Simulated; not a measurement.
**Could Li2HfN2 exist in this structure?**

Plane-wave DFT with scalar-relativistic PAW potentials. The crystal relaxes under PBE to P-3m1 with a = 3.258 Å, c = 5.469 Å, 10.06 Å³/atom. No spin polarisation. Whether it is the stable form of this composition wasn't checked.

```
CELL_PARAMETERS angstrom
3.25847 0.00000 0.00000
-1.62923 2.82191 0.00000
0.00000 0.00000 5.46871
ATOMIC_POSITIONS crystal
Li 0.66667 0.33333 0.38180
Li 0.33333 0.66667 0.61820
Hf 0.00000 0.00000 0.00000
N 0.66667 0.33333 0.77837
N 0.33333 0.66667 0.22163
```

Task: Test it against the elements, against displacements at the zone centre and against strain.

Result:
- Energy over the elements: -1.167 eV/atom (PBE, standard states in the same functional, gases uncorrected)
- Optical modes at Γ: all 12 real, 182 to 630 cm⁻¹ (PBE, without the LO-TO term)
- Least eigenvalue of the elastic tensor: 100 GPa (PBE)

It passes all three tests. So it is a local minimum against everything tried and bound against the elements. Modes at other wave vectors, other structures and decomposition into other compounds weren't tested here.

Spin–orbit coupling is left out, which can shift energies with elements as heavy as these.

Run times: 6 timed runs behind this took 3.3 s to 6.3 min of wall time each (median 17 s), on 1 to 4 threads of Arm Neoverse V1 (where recorded). Among them: PBE cell relaxation, 18 s on 4 threads; PBE elastic-constant run, 6.3 min on one thread. The times give a sense of scale, and aren't a controlled comparison. Some hosts were shared, so the times are rough. The program was a development build.
